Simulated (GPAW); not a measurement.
Set up this calculation in GPAW 26.7.0, as an ASE script.

| Quantity | Value |
| --- | --- |
| Task | equation of state |
| Functional | PBE |
| Potentials or basis | GPAW PAW data sets (gpaw-data 1.2.1) |
| Cutoff | 800 eV |
| Basis | pw |
| k mesh | 7 × 7 × 7 |
| Occupations | fermi-dirac, width 0.05 eV |
| Spin | no spin polarisation |
| Maxiter | 150 |
| Eos scales | [0.94, 0.96, 0.98, 1.0, 1.02, 1.04, 1.06] |

The structure of LuAs lies in LuAs.cif:

```cif
data_LuAs
_cell_length_a 4.01380785
_cell_length_b 4.01380785
_cell_length_c 4.01380785
_cell_angle_alpha 60.00000000
_cell_angle_beta 60.00000000
_cell_angle_gamma 60.00000000
_space_group_name_H-M_alt 'P1'
_space_group_name_Hall 'P 1'
_space_group_IT_number 1
loop_
_space_group_symop_operation_xyz
'x,y,z'
loop_
_atom_site_label
_atom_site_type_symbol
_atom_site_symmetry_multiplicity
_atom_site_Wyckoff_symbol
_atom_site_fract_x
_atom_site_fract_y
_atom_site_fract_z
_atom_site_occupancy
Lu1 Lu 1 a 0.5000000000 0.5000000000 0.5000000000 1
As1 As 1 a 0.0000000000 0.0000000000 0.0000000000 1
```

The cell is a database's computed one.

The input as run:

run.py

```python
from ase.eos import EquationOfState
from ase.io import Trajectory, read
from ase.units import GPa
from gpaw import GPAW, PW

atoms = read('LuAs.cif')

traj = Trajectory('eos.traj', 'w')
volumes, energies = [], []
for x in [0.94, 0.96, 0.98, 1.0, 1.02, 1.04, 1.06]:
    a = atoms.copy()
    a.set_cell(atoms.cell * x**(1 / 3), scale_atoms=True)
    calc = GPAW(mode=PW(800),
                xc='PBE',
                kpts={'size': (7, 7, 7), 'gamma': True},
                occupations={'name': 'fermi-dirac', 'width': 0.05},
                nbands=29,
                convergence={'density': 1e-05, 'energy': 1e-05},
                maxiter=150,
                txt=f'eos-{x:.2f}.txt')
    a.calc = calc
    energies.append(a.get_potential_energy(force_consistent=True))
    volumes.append(a.get_volume())
    p = -a.get_stress()[:3].mean() / GPa
    calc.write(f'eos-{x:.2f}.gpw')
    traj.write(a)
    print(f'{x:.2f} {volumes[-1]:10.4f} A^3 {energies[-1]:14.6f} eV {p:9.3f} GPa', flush=True)

v0, e0, B = EquationOfState(volumes, energies, eos='birchmurnaghan').fit()
print(f'V0 = {v0:.4f} A^3, E0 = {e0:.6f} eV, B0 = {B / GPa:.2f} GPa')
```

Potentials or basis: GPAW PAW data sets (gpaw-data 1.2.1), pw.

Command:

```sh
$ OMP_NUM_THREADS=1 python run.py
```

Results of the run:

```json
{
  "Equilibrium volume": "23.18 Å³/atom",
  "Bulk modulus": "80 GPa",
  "Pressure derivative of the bulk modulus": "3.9"
}
```

Caveat: one-centre terms of the f shell are cut off.

Wall time 3.1 min on 1 thread of Arm Neoverse V2, on a shared host, peak memory 0.37 GiB.
